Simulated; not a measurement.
**AlP: stress in a strained cell**

AlP is deformed so: z strained by -2 % at fixed volume. What stress and forces result, by LAPW, PAW and all-electron datasets made for the crystal?

The COD entry's cell or inner coordinates are ideal or old and differ from later refinements, so a difference from it is no clean test against experiment.

Method: DFT PBE, scalar-relativistic.

1 further run of the same task is left out (it didn't finish).

## (1) The system as given

Symmetry: F-43m, No. 216, cubic system. Conventional cell: a = 5.451 Å, b = 5.451 Å, c = 5.451 Å, α = 90.00°, β = 90.00°, γ = 90.00°. Al (site symmetry -43m) is surrounded by 4 P at 2.36 Å. Around P (site symmetry -43m) lie 4 Al at 2.36 Å.

Structure file:

```cif
data_structure
_symmetry_space_group_name_H-M 'P 1'
_symmetry_Int_Tables_number 1
_cell_length_a 3.8544
_cell_length_b 3.8544
_cell_length_c 3.8544
_cell_angle_alpha 60.000
_cell_angle_beta 60.000
_cell_angle_gamma 60.000
_cell_volume 40.49
loop_
_atom_site_label
_atom_site_type_symbol
_atom_site_fract_x
_atom_site_fract_y
_atom_site_fract_z
_atom_site_occupancy
Al1 Al 0.00000 0.00000 0.00000 1
P1 P 0.75000 0.75000 0.75000 1
```

Atoms are numbered in the order of the input: Al1, P2.

## (2) The deformed structure

Space group F-43m before, I-4m2 after.

## (3) LAPW, all electrons

Contents of input.yaml:

```yaml
crystal:
  lattice:
    - [0.0, 2.7531707603, 2.67099]
    - [2.7531707603, 0.0, 2.67099]
    - [2.7531707603, 2.7531707603, 0.0]
  atoms:
    - { symbol: Al, position: [0.0, 0.0, 0.0] }
    - { symbol: P, position: [0.75, 0.75, 0.75] }
kpoints:
  mp_grid: { grid: [13, 13, 13] }
scf:
  occupations: { method: fermi_dirac, width: 0.03 }
hamiltonian:
  xc: pbe
  pseudopotentials: { kind: all_electron, lapw: { basis_error: 0.00025 } }
output:
  forces: true
  stress: true
  eigenvalues: true
```

## (4) PAW with frozen cores

input.yaml: that of step 3 with these lines changed.

```diff
@@ -14,3 +14,3 @@
   xc: pbe
-  pseudopotentials: { kind: all_electron, lapw: { basis_error: 0.00025 } }
+  pseudopotentials: { kind: paw }
 output:
@@ -19 +19,2 @@
   eigenvalues: true
+  efg: { contact_densities: true }
```

## (5) All-electron PAW on datasets made for the crystal

input.yaml: that of step 4 with these lines changed.

```diff
@@ -14,3 +14,3 @@
   xc: pbe
-  pseudopotentials: { kind: paw }
+  pseudopotentials: { kind: all_electron, datasets: crystal }
 output:
```

(Steps that only read results are left out.)

**Question.** What will these runs give? Wanted: pressure; largest shear or deviatoric stress.

As calculated:

```
                                 quantity                                           value
                                 pressure  LAPW 2.65, PAW 2.70, crystal datasets 2.64 GPa
largest shear or deviatoric stress (LAPW)                                        1.19 GPa
```

What this shows: The largest part of the stress beyond the pressure is 1.19 GPa in size, in the zz component; the atoms are carried along and not relaxed. No run of the undeformed cell stands beside it, so the pressure holds what the given cell had before the change. PAW: stress within 0.06 GPa of LAPW. Crystal datasets: stress within 0.01 GPa of LAPW.

Time and hardware: 3 timed runs behind this (inputs of 2 atoms) took 8.4 to 44 s of wall time each, on one thread (processor not recorded). The program was a development build.
